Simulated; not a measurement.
# CsTiS2 (P1): convergence with wavefunction cutoff

Aim: find how far wavefunction cutoff must go before the results for CsTiS2 settle, at r2SCAN. This setting moves, with any that are tied to it; all else stays.

All numbers are computed with an electronic-structure code; they aren't measurements. Logs are shortened: lines on timing, memory, paths and dates and some standing lists are left out, and cuts for length are marked.

### 1 The cell of the first run

The typed cell holds 4 atoms: a = 8.251 Å, b = 8.251 Å, c = 8.251 Å, α = 26.13°, β = 26.13°, γ = 26.13°.

The cell comes from a database or a generator and needn't be the stable form of this composition.

The cell isn't the ideal one: atoms moved at random, drawn with an rms of 0.05 Å.

### 2 With wavefunction cutoff 200 eV

Input file input.yaml:

```yaml
crystal:
  lattice:
    - [1.8650761316, 1.0768022066, 7.964775]
    - [-1.8650761316, 1.0768022066, 7.964775]
    - [0.0, -2.1536044133, 7.964775]
  atoms:
    - { symbol: Cs, position: [0.835295, 0.816976, 0.848751] }
    - { symbol: Ti, position: [0.014704, -0.021604, 0.017296] }
    - { symbol: S, position: [0.385538, 0.392296, 0.401323] }
    - { symbol: S, position: [0.5954, 0.628597, 0.611258] }
hamiltonian:
  xc: r2scan
  pseudopotentials: { kind: paw }
kpoints:
  mp_grid: { grid: [6, 6, 6] }
scf:
  occupations: { method: gaussian, width: 0.05 }
output:
  forces: true
  stress: true
  eigenvalues: true
basis:
  ecutwfc: "200 eV"
```

Potentials or basis: built-in PAW.

On the command line:

```console
$ dft run input.yaml --threads 2 --pin off --max-ram 5632MiB --backend cpu --events-out ev --progress --plain --runs-dir out
```

Wall time 8.3 s (2 threads of Arm Neoverse V2, shared host); peak memory 0.44 GiB.

What came out:

| Quantity | Value |
| --- | --- |
| Free energy | -10001.5508 eV |
| Pressure | -0.3 GPa |
| Largest force | 0.401 eV/Å |
| Band gap on the k mesh | none (metal or under the smearing width) |

### 3 With wavefunction cutoff 250 eV

input.yaml, as its differences from that of step 2:

```diff
@@ -22,2 +22,2 @@
 basis:
-  ecutwfc: "200 eV"
+  ecutwfc: "250 eV"
```

Potentials or basis: built-in PAW.

On the command line:

```console
$ dft run input.yaml --threads 2 --pin off --max-ram 5632MiB --backend cpu --events-out ev --progress --plain --runs-dir out
```

Run time: 10 s. Hardware: 2 threads of Arm Neoverse V2, shared host; peak memory 0.48 GiB.

What came out:

```yaml
Free_energy: -10006.6263 eV
Pressure: -1.8 GPa
Largest_force: 0.521 eV/Å
Band_gap_on_the_k_mesh: none (metal or under the smearing width)
```

### 4 With wavefunction cutoff 300 eV

input.yaml, as its differences from that of step 3:

```diff
@@ -22,2 +22,2 @@
 basis:
-  ecutwfc: "250 eV"
+  ecutwfc: "300 eV"
```

On the command line:

```console
$ dft run input.yaml --threads 2 --pin off --max-ram 5632MiB --backend cpu --events-out ev --progress --plain --runs-dir out
```

Wall time 11 s (2 threads of Arm Neoverse V2, shared host); peak memory 0.49 GiB.

Results:

```
Free energy            : -10007.6088 eV
Pressure               : -1.7 GPa
Largest force          : 0.516 eV/Å
Band gap on the k mesh : none (metal or under the smearing width)
```

### 5 With wavefunction cutoff 350 eV

input.yaml, as its differences from that of step 4:

```diff
@@ -22,2 +22,2 @@
 basis:
-  ecutwfc: "300 eV"
+  ecutwfc: "350 eV"
```

On the command line:

```console
$ dft run input.yaml --threads 2 --pin off --max-ram 5632MiB --backend cpu --events-out ev --progress --plain --runs-dir out
```

Wall time 13 s (2 threads of Arm Neoverse V2, shared host); peak memory 0.51 GiB.

Results:

```
Free energy            : -10007.7414 eV
Pressure               : -1.7 GPa
Largest force          : 0.511 eV/Å
Band gap on the k mesh : none (metal or under the smearing width)
```

### 6 With wavefunction cutoff 400 eV

input.yaml, as its differences from that of step 5:

```diff
@@ -22,2 +22,2 @@
 basis:
-  ecutwfc: "350 eV"
+  ecutwfc: "400 eV"
```

Potentials or basis: built-in PAW.

On the command line:

```console
$ dft run input.yaml --threads 2 --pin off --max-ram 5632MiB --backend cpu --events-out ev --progress --plain --runs-dir out
```

It took 18 s on 2 threads of Arm Neoverse V2, shared host; peak memory 0.55 GiB.

The run converged. Its results:

```
Free energy            : -10007.7504 eV
Pressure               : -1.7 GPa
Largest force          : 0.511 eV/Å
Band gap on the k mesh : none (metal or under the smearing width)
```

### 7 With wavefunction cutoff 450 eV

input.yaml, as its differences from that of step 6:

```diff
@@ -22,2 +22,2 @@
 basis:
-  ecutwfc: "400 eV"
+  ecutwfc: "450 eV"
```

On the command line:

```console
$ dft run input.yaml --threads 2 --pin off --max-ram 5632MiB --backend cpu --events-out ev --progress --plain --runs-dir out
```

Run time: 21 s. Hardware: 2 threads of Arm Neoverse V2, shared host; peak memory 0.6 GiB.

It converged, with:

| Property | Result |
| --- | --- |
| Free energy | -10007.7524 eV |
| Pressure | -1.7 GPa |
| Largest force | 0.511 eV/Å |
| Band gap on the k mesh | none (metal or under the smearing width) |

### 8 With wavefunction cutoff 500 eV

input.yaml, as its differences from that of step 7:

```diff
@@ -22,2 +22,2 @@
 basis:
-  ecutwfc: "450 eV"
+  ecutwfc: "500 eV"
```

On the command line:

```console
$ dft run input.yaml --threads 2 --pin off --max-ram 5632MiB --backend cpu --events-out ev --progress --plain --runs-dir out
```

It took 24 s on 2 threads of Arm Neoverse V2, shared host; peak memory 0.67 GiB.

It converged, with:

* Free energy: -10007.7551 eV
* Pressure: -1.7 GPa
* Largest force: 0.510 eV/Å
* Band gap on the k mesh: none (metal or under the smearing width)

### 9 With wavefunction cutoff 600 eV

input.yaml, as its differences from that of step 8:

```diff
@@ -22,2 +22,2 @@
 basis:
-  ecutwfc: "500 eV"
+  ecutwfc: "600 eV"
```

Potentials or basis: built-in PAW.

On the command line:

```console
$ dft run input.yaml --threads 2 --pin off --max-ram 5632MiB --backend cpu --events-out ev --progress --plain --runs-dir out
```

It took 34 s on 2 threads of Arm Neoverse V2, shared host; peak memory 0.76 GiB.

The run converged. Its results:

```
Free energy            : -10007.7581 eV
Pressure               : -1.7 GPa
Largest force          : 0.510 eV/Å
Band gap on the k mesh : none (metal or under the smearing width)
```

### 10 With wavefunction cutoff 800 eV

input.yaml, as its differences from that of step 9:

```diff
@@ -22,2 +22,2 @@
 basis:
-  ecutwfc: "600 eV"
+  ecutwfc: "800 eV"
```

Potentials or basis: built-in PAW.

On the command line:

```console
$ dft run input.yaml --threads 2 --pin off --max-ram 5632MiB --backend cpu --events-out ev --progress --plain --runs-dir out
```

The program printed:

```text
Warning: RAYON_NUM_THREADS=2 ignored (pool sized by the plan → 2); use --threads N
basis.fft_grid_basis auto: the FFT boxes are laid along the combinations [[1, 0, -1], [0, 1, -1], [0, 0, 1]] of the cell's own vectors, 3.730, 3.730 and 8.251 Å long. The dense box has 36×36×80 points. Along the cell's own vectors, as sized, it would have 80×80×80, 4.94 times as many. basis.fft_grid_basis: typed keeps the cell's own vectors: state it where this run's energies or levels are differenced outside the engine with another run's, or held beside a run that keeps those vectors.
Engine: dft, aarch64-unknown-linux-gnu
Pseudopotentials: kind: paw
Pseudopotential: Cs, paw, valence charge 9, recommended cutoff 500 eV (meta_gga), Cs.paw
Pseudopotential: Ti, paw, valence charge 12, recommended cutoff 500 eV (meta_gga), Ti.paw
Pseudopotential: S, paw, valence charge 6, recommended cutoff 500 eV (meta_gga), S.paw
Functional definition: r2SCAN
  parameter k0 = 0.174
  parameter k1 = 0.065
  parameter a1 = 4.9479
  exchange = r2scan_x(k0 = k0, k1 = k1, a1 = a1)
  correlation = r2scan_c
Crystal: 4 atoms, lattice volume = 95.975 Å³
Basis set: ecut = 800 eV, 4933 PW (Γ), FFT grids on a1−a3, a2−a3, a3, exchange–correlation on 144×144×320 points (64 copies of the dense FFT grid, shifted against one another)
Bands: 21, of which v1, the nominal top of the filled ones, is band 17 counted from 1 (16 counted from 0)
Symmetry: 1 space group operations
Space group: P1 (ITA 1), of the structure as read, at distance tolerance 4.6e-5 Å
k-points: 112 of 216 (time reversal used)
Non-local potential: Cs, projectors of the file, l = 0: 3, l = 1: 2, l = 2: 2, l = 3: 2
Non-local potential: Ti, projectors of the file, l = 0: 3, l = 1: 2, l = 2: 3, l = 3: 1
Non-local potential: S, projectors of the file, l = 0: 2, l = 1: 2, l = 2: 2
PAW form: soft (Blöchl's): semilocal exchange-correlation on the pseudo side does not see the compensation charge
PAW frozen core: Cs, regenerated for the run's functional (the file was generated under x = pbe(κ = 0.804, μ = 0.2195149727645171), c = pbe(β = 0.06672455060314922))
PAW frozen core: Ti, regenerated for the run's functional (the file was generated under x = pbe(κ = 0.804, μ = 0.2195149727645171), c = pbe(β = 0.06672455060314922))
PAW frozen core: S, regenerated for the run's functional (the file was generated under x = pbe(κ = 0.804, μ = 0.2195149727645171), c = pbe(β = 0.06672455060314922))
PAW one-centre angular grid: Cs, 302 points (default); XC on 160 Gauss nodes
PAW one-centre angular grid: Ti, 590 points (default); XC on 160 Gauss nodes
PAW one-centre angular grid: S, 302 points (default); XC on 160 Gauss nodes
Initial density: superposition of atomic densities (neutral atoms: chi_scale 0, normalization atom), corrected by the library's trained network
Initial wavefunctions: pseudopotential atomic-orbital guess
Functional: x = r2scan, c = r2scan; τ floored in thin density (d = 2e-4 eV/Å³)
SCF iter   1: F=—  HF=-10007.721468 eV  |F-HF|=—  |Δ(HF+E_count)|=         —  Δρ=1.20e-2  dr2=2.00e-1  dr2_τ=2.39e-2  ethr=1.77e-3  ⟨swp⟩=6.5  Hψ=12758  notcnv=0
preconditioner: auto → Kerker (q_TF=auto, 2.284 Å⁻¹)  [metal: Δε(μ)=0.006 eV  Ē_g=8.654 eV  σ=0.050 eV  W_gap=0.07  n_scr=22 (ndim 8)  ℏωp=18.2 eV  f_vac=0.002  D(μ)=7.56/eV (n_scr^D=86)]
SCF iter   2: F=—  HF=-10007.757380 eV  |F-HF|=—  |Δ(HF+E_count)|=   3.59e-2  Δρ=4.52e-3  dr2=1.20e-2  dr2_τ=4.50e-3  ethr=6.05e-4  ⟨swp⟩=3.6  Hψ=5784  notcnv=0  defer=6
SCF iter   3: F=—  HF=-10007.758791 eV  |F-HF|=—  |Δ(HF+E_count)|=   1.41e-3  Δρ=2.70e-3  dr2=3.52e-3  dr2_τ=2.04e-4  ethr=3.64e-5  ⟨swp⟩=2.8  Hψ=4081  notcnv=0  defer=6
SCF iter   4: F=—  HF=-10007.760342 eV  |F-HF|=—  |Δ(HF+E_count)|=   1.55e-3  Δρ=4.14e-4  dr2=4.42e-4  dr2_τ=1.63e-5  ethr=1.07e-5  ⟨swp⟩=2.8  Hψ=4434  notcnv=0  defer=6
SCF iter   5: F=—  HF=-10007.760353 eV  |F-HF|=—  |Δ(HF+E_count)|=   1.12e-5  Δρ=1.65e-4  dr2=1.19e-4  dr2_τ=1.26e-6  ethr=1.34e-6  ⟨swp⟩=1.5  Hψ=2463  notcnv=0  defer=6
SCF iter   6: F=—  HF=-10007.760341 eV  |F-HF|=—  |Δ(HF+E_count)|=   1.17e-5  Δρ=5.53e-5  dr2=2.08e-5  dr2_τ=2.42e-7  ethr=3.61e-7  ⟨swp⟩=2.0  Hψ=3098  notcnv=0  defer=6
SCF iter   7: F=—  HF=-10007.760278 eV  |F-HF|=—  |Δ(HF+E_count)|=   6.31e-5  Δρ=4.49e-5  dr2=3.83e-6  dr2_τ=9.32e-8  ethr=6.29e-8  ⟨swp⟩=2.0  Hψ=3234  notcnv=0  defer=6
SCF iter   8: F=—  HF=-10007.760278 eV  |F-HF|=—  |Δ(HF+E_count)|=   1.02e-7  Δρ=1.17e-5  dr2=1.71e-7  dr2_τ=7.48e-9  ethr=1.16e-8  ⟨swp⟩=2.5  Hψ=3724  notcnv=0  defer=6
SCF iter   9: F=-10007.760278 eV  HF=-10007.760278 eV  |F-HF|=1.41e-8  |Δ(HF+E_count)|=   8.22e-9  Δρ=5.06e-6  dr2=2.74e-8  dr2_τ=1.17e-9  ethr=3.03e-10  ⟨swp⟩=5.4  Hψ=9512  notcnv=0
SCF 1 converged in 9 iterations: F = -10007.760278 eV  dr2 = 2.74e-8
SCF converged after 9 iterations
Free energy (F): -10007.760278 eV
Harris-Foulkes:  -10007.760278 eV  (|F-HF|=1.41e-8)
Internal energy: -10007.754672 eV  (E = F + TS)
E sigma→0 (E₀):  -10007.757475 eV
Entropy (-TS):   -0.005606 eV (-1.402 meV/atom)
Fermi energy:    9.326444 eV
--- Per-component energies (eV) ---
  E_band       = -244.426400
  E_kinetic    = 628.460465
  E_local      = -1822.807354  (includes V_loc(G=0)·N_el)
  E_nonlocal   = 92.485207
  E_hartree    = 751.715170
  E_xc         = -441.132994
  E_vxc        = -461.770793  (∫ρ·V_xc dr)
  E_paw        = -7368.134377  (= ΣΔE_a)
  E_vpaw       = -208.440501  (= ΣTr[D̂ρ^β])
  E_aug_tail   = -0.000000  (compensation charges beyond the density's cutoff)
  E_vtau       = 24.211839  (kinetic-family band-sum trace: ∫τ·v_τ [+ j·A + Jᵃ·Aᵃ] dr)
  E_ewald      = -1847.917677
  E_core_change = -0.423111  (= ΣΔE_core)
  E_smearing   = -0.005606  (= −TS)
  E_closure    = -0.000000  (closes the sum)
  Σ components = -10007.760278   (vs F -10007.760278, Δ=0.00e0)
--- Forces (eV/Å), atoms counted from 1 ---
  atom   1  Cs    -0.09516265     0.04223074     0.00783757
  atom   2  Ti    -0.42361277     0.11955234    -0.17191708
  atom   3  S      0.20052667    -0.05291630    -0.21941830
  atom   4  S      0.31824648    -0.10886254     0.38348763
  max |Σ_I F_I| component: 1.02e-5 eV/Å
--- Stress (GPa, compression-positive) ---
       -2.113432       0.043013      -0.302947
        0.043012      -2.111923       0.128275
       -0.302947       0.128274      -0.900131
  P = ⅓ Tr σ = -1.7085 GPa (-17.085 kbar)
--- Band table (eV; the first three rows and the last of 112) ---
  k-point 0: bands = ["-51.3740", "-26.5553", "-26.5425", "-26.4691", "-15.0967", "-5.3906", "-4.6468", "-1.0034", "-0.3477", "-0.3435", "3.7972", "5.3658", "5.3844", "7.2122", "7.3214", "7.3954", "9.2686", "9.3002", "9.6151", "11.0074", "11.4973"]
  k-point 1: bands = ["-51.3732", "-26.5588", "-26.5545", "-26.4667", "-14.9963", "-5.2004", "-4.5277", "-1.0524", "-1.0125", "-0.5024", "4.1375", "5.0274", "5.4283", "6.1330", "6.9488", "7.0353", "9.2099", "9.7274", "10.0233", "11.2031", "11.3012"]
  k-point 2: bands = ["-51.3715", "-26.5805", "-26.5636", "-26.4618", "-14.7835", "-4.7781", "-4.3099", "-2.1482", "-1.0330", "-0.7908", "4.0478", "4.5369", "5.2160", "5.5786", "6.2721", "6.4212", "9.0396", "9.9588", "10.2136", "10.8608", "11.3486"]
  k-point 111: bands = ["-51.3740", "-26.5553", "-26.5425", "-26.4691", "-15.0964", "-5.5727", "-4.3199", "-1.3149", "-0.3477", "-0.3437", "4.5024", "5.3679", "5.3805", "6.3770", "7.2929", "7.4026", "9.2727", "9.2866", "9.9200", "10.7362", "11.4390"]
```

Run time: 41 s. Hardware: 2 threads of Arm Neoverse V2, shared host; peak memory 1 GiB.

Results:

```
Free energy            : -10007.7603 eV
Pressure               : -1.7 GPa
Largest force          : 0.510 eV/Å
Band gap on the k mesh : none (metal or under the smearing width)
```

### 11 Summary

```tsv
wavefunction cutoff	energy less the tightest run, at zero smearing (meV/atom)	pressure (GPa)	largest force (eV/Å)	SCF cycles	CPU time (s)	peak memory (GiB)
200 eV	1552.51	-0.28	0.401	9	16	0.44
250 eV	283.40	-1.84	0.521	9	20	0.48
300 eV	37.86	-1.70	0.516	9	23	0.49
350 eV	4.73	-1.71	0.511	9	27	0.51
400 eV	2.48	-1.71	0.511	9	36	0.55
450 eV	1.97	-1.71	0.511	9	42	0.6
500 eV	1.30	-1.71	0.510	9	47	0.67
600 eV	0.54	-1.71	0.510	9	68	0.76
800 eV	0.00	-1.71	0.510	9	82	1
```

Against the tightest run, the energy stays within 1 meV/atom from 600 eV on; the pressure stays within 0.1 GPa from 300 eV on; the largest force stays within 0.005 eV/Å from 350 eV on. The tightest run that finished is the yardstick and may itself not be fully converged.

Caveats: the PAW data sets come from PBE, with cores solved anew for the run's functional, which leaves a small shift of forces and pressure.
